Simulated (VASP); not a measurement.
## AlSn in VASP: convergence with ENCUT

The system is AlSn.

```
CELL_PARAMETERS angstrom
4.19811 0.00000 0.00000
-2.09905 3.63567 0.00000
0.00000 0.00000 3.30685
ATOMIC_POSITIONS crystal
Sn 0.33357 0.66847 0.49795
Al 0.99133 0.99999 0.00111
```

The cell comes from a database or a generator and needn't be the stable form of this composition.

The cell isn't the ideal one: atoms moved at random, drawn with an rms of 0.02 Å.

```yaml
Program: VASP 6.6.1
Task: single point
Functional: PBEsol
Potentials_or_basis: VASP PAW PBE potentials, release 64 (Sn, Al)
Cutoff: 200 eV
k_mesh: 5 × 5 × 6
Occupations: methfessel-paxton, width 0.1 eV
Spin: no spin polarisation
```

These are the settings of the first run; the series varies ENCUT, with any setting tied to it.

Hardware: 1 thread of Intel(R) Xeon(R) 6975P-C (Granite Rapids) (shared host).

Problem. The values tried are 200 eV, 250 eV, 300 eV, 350 eV, 400 eV, 450 eV, 500 eV, 600 eV, 800 eV, loosest first. From which on does the energy stay within 1 meV/atom of the tightest run that finished?

Solution. From 350 eV on.

| ENCUT | energy less the tightest run, at zero smearing (meV/atom) | SCF cycles | CPU time (s) | peak memory (GiB) |
| --- | --- | --- | --- | --- |
| 200 eV | 4.90 | 11 | 3.3 | 0.12 |
| 250 eV | 2.64 | 11 | 3.7 | 0.14 |
| 300 eV | 1.38 | 11 | 4.2 | 0.14 |
| 350 eV | 0.57 | 11 | 6.8 | 0.15 |
| 400 eV | 0.20 | 11 | 7.8 | 0.17 |
| 450 eV | 0.11 | 11 | 11 | 0.18 |
| 500 eV | 0.09 | 11 | 8.4 | 0.19 |
| 600 eV | 0.04 | 11 | 15 | 0.22 |
| 800 eV | 0.00 | 11 | 22 | 0.27 |

The tightest run that finished is the yardstick and may itself not be fully converged.
